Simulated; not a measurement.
## NaCl under changes of volume

One of the cells (21.813 Å³/atom); the others are scaled copies at fixed shape and fractional positions:

```
Cl Na
1.0
     0.00000    2.79406    2.79406
     2.79406    0.00000    2.79406
     2.79406    2.79406    0.00000
Cl Na
1 1
Direct
  0.50000 0.50000 0.50000
  0.00000 0.00000 0.00000
```

The cell is a database's computed one.

* Program: an electronic-structure code
* Functional: r2SCAN
* Potentials or basis: all-electron LAPW, scalar-relativistic
* Cutoff: 169 eV (chosen from the basis error)
* Basis error allowed: 0.001 eV/atom
* k mesh: 8 × 8 × 8
* Occupations: fermi-dirac, width 0.05 eV
* Spin: no spin polarisation

| volume (Å³/atom) | energy over the lowest point (meV/atom) | pressure (GPa) | gap on the mesh (eV) |
| --- | --- | --- | --- |
| 20.504 | ? | ? | ? |
| 20.940 | 4.92 | 1.6 | 6.19 |
| 21.376 | 1.57 | 0.9 | 6.10 |
| 21.813 | 0.00 | 0.3 | 6.01 |
| 22.249 | 0.00 | -0.3 | 5.93 |
| 22.685 | 1.40 | -0.8 | 5.85 |
| 23.121 | 4.06 | -1.2 | 5.77 |

Q: What does the run at 20.504 Å³/atom give?

A: Energy over the lowest point 10.21 meV/atom; pressure 2.3 GPa; gap on the mesh 6.29 eV.

Worked out: A Birch-Murnaghan fit of order 3 (a polynomial in V^(-2/3)) to the other rows has its minimum at 22.03 Å³/atom with B0 = V·E''(V) = 28 GPa and B' = 4.8. It gives 10.25 meV/atom at 20.504 Å³/atom, against the run's 10.21, and -dE/dV = 2.4 GPa, against 2.3. A straight line through the other rows of the gap, of slope -4.23 eV per unit of ln V (its deformation potential), extrapolates to 6.28 eV, against the run's 6.29.

Energies are extrapolated to zero smearing.

Timing: 7 timed runs behind this (r2SCAN single point; inputs of 2 atoms) needed 3.2 to 3.7 s of wall time each (median 3.3 s), on one thread of Intel Xeon Platinum 8488C (Sapphire Rapids). Launch command: `dft run input.yaml --threads 1 --pin off --max-ram 3072MiB --backend cpu --events-out ev --progress --plain --runs-dir out`. The hosts were shared with other jobs. The program was a development build.
